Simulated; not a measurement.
Input file:

```yaml
crystal:
  lattice:
    - [3.8514971407, 0.0, 0.0]
    - [0.0, 3.8514971407, 0.0]
    - [0.0, 0.0, 3.1696745299]
  atoms:
    - { symbol: Ca, position: [0.5, 0.5, 0.5] }
    - { symbol: Cu, position: [0.0, 0.0, 0.0] }
    - { symbol: O, position: [0.0, 0.5, 0.0] }
    - { symbol: O, position: [0.5, 0.0, 0.0] }
basis:
  ecutwfc: 420
kpoints:
  mp_grid: { grid: [12, 12, 14] }
hamiltonian:
  xc: pbe
  hubbard: { sites: [{ species: Cu, l: d, u_eff: 4.0 }] }
scf:
  occupations: { method: gaussian, width: 0.1 }
output:
  forces: true
  stress: true
  eigenvalues: true
relax:
  adjacent_minimum: "off"
  f_tol: 0.01
  max_steps: 30
  cell: { stress_tol: 0.1, fix: [volume] }
```

Command:
```bash
dft run input.yaml --threads 1 --pin off --max-ram 2560MiB --backend cpu --events-out ev --progress --plain --runs-dir out
```

Level of theory: DFT PBE+U, scalar-relativistic, plane waves, PAW.

Part of what the program printed, abridged (final results; tables in files aren't shown):

```
SCF 4 converged in 7 iterations: F = -9578.136279 eV  dr2 = 1.82e-11
SCF converged after 7 iterations
Free energy (F): -9578.136279 eV
Harris-Foulkes:  -9578.136279 eV  (|F-HF|=5.46e-12)
Internal energy: -9578.132900 eV  (E = F + TS)
E sigma→0 (E₀):  -9578.134589 eV
Entropy (-TS):   -0.003378 eV (-0.845 meV/atom)
Fermi energy:    10.213299 eV
--- Per-component energies (eV) ---
  E_band       = -555.096835
  E_kinetic    = 928.623027
  E_local      = -6315.887784  (includes V_loc(G=0)·N_el)
  E_nonlocal   = 552.450550
  E_hartree    = 2680.914583
  E_xc         = -375.390284
  E_vxc        = -476.479792  (∫ρ·V_xc dr)
  E_hubbard    = 0.824814  (on-site DFT+U / exact-exchange correction)
  E_vhub       = -17.343304  (the Hubbard potential's part of the band-sum identity)
  E_paw        = -2837.744675  (= ΣΔE_a)
  E_vpaw       = -588.293725  (= ΣTr[D̂ρ^β])
  E_aug_tail   = 0.005293  (compensation charges beyond the density's cutoff)
  E_ewald      = -4211.928422
  E_smearing   = -0.003378  (= −TS)
--- Forces (eV/Å), atoms counted from 1 ---
  atom   1  Ca     0.00000000     0.00000000     0.00000000
  atom   2  Cu     0.00000000     0.00000000     0.00000000
  atom   3  O      0.00000000     0.00000000     0.00000000
  atom   4  O      0.00000000     0.00000000     0.00000000
--- Stress (GPa, compression-positive) ---
        3.516685       0.000000       0.000000
        0.000000       3.516685       0.000000
        0.000000       0.000000       3.451759
  P = ⅓ Tr σ = 3.4950 GPa (34.950 kbar)
--- Band table (eV; the first three rows and the last of 224) ---
  k-point 0: bands = ["-101.5633", "-59.0492", "-59.0492", "-58.7467", "-28.5824", "-9.6230", "-9.6230", "-9.3577", "-7.8882", "-6.7533", "6.0283", "6.0283", "6.0608", "6.1538", "6.5223", "6.5223", "7.9716", "8.2544", "8.9440", "8.9440", "9.0772", "12.1560", "14.6120", "16.2247", "16.6157"]
  k-point 1: bands = ["-101.5633", "-59.0492", "-59.0492", "-58.7469", "-28.5788", "-9.6180", "-9.6180", "-9.4436", "-7.8088", "-6.7426", "6.0171", "6.0171", "6.0693", "6.1578", "6.5118", "6.5118", "7.9712", "8.1218", "8.9222", "8.9222", "8.9640", "12.3056", "14.7463", "16.3557", "16.6316"]
  k-point 2: bands = ["-101.5633", "-59.0492", "-59.0492", "-58.7474", "-28.5685", "-9.6505", "-9.6038", "-9.6038", "-7.6192", "-6.7124", "5.9858", "5.9858", "6.0809", "6.1689", "6.4799", "6.4799", "7.8049", "7.9696", "8.6664", "8.8647", "8.8647", "12.6966", "15.1391", "16.6769", "16.7023"]
  k-point 223: bands = ["-101.5632", "-59.0491", "-59.0491", "-58.7504", "-28.4939", "-9.9654", "-9.6408", "-9.6408", "-6.8644", "-6.8644", "3.6938", "4.5693", "4.8075", "5.2439", "5.2439", "7.8713", "8.8433", "8.9150", "8.9150", "9.6406", "11.6618", "12.4442", "16.4972", "16.4972", "17.5384"]
Occupation matrices written to <dir>
--- Relaxed structure (3 steps of the walk, 3 accepted, 1 SCFs on fresh bases) ---
  F+E_penalty+E_count = -9578.13627855 eV   max|allowed force component| = 8.480e-30 eV/Å   (the final SCF, on the basis selected at the relaxed cell)
  cell:  # Å, volume = 47.0190 Å³
    - [3.86390264, 0.0, 0.0]
    - [0.0, 3.86390264, 0.0]
    - [0.0, 0.0, 3.14935399]
  atoms:
    - { symbol: Ca, position: [0.5, 0.5, 0.5] }
    - { symbol: Cu, position: [0.0, 0.0, 0.0] }
    - { symbol: O, position: [0.0, 0.5, 0.0] }
    - { symbol: O, position: [0.5, 0.0, 0.0] }
```

The relaxation met its thresholds.

It took 72 s on 1 thread of Arm Neoverse V2, on a shared host, peak memory 0.63 GiB.

Spin polarisation was left out, and a magnetic state may lie lower.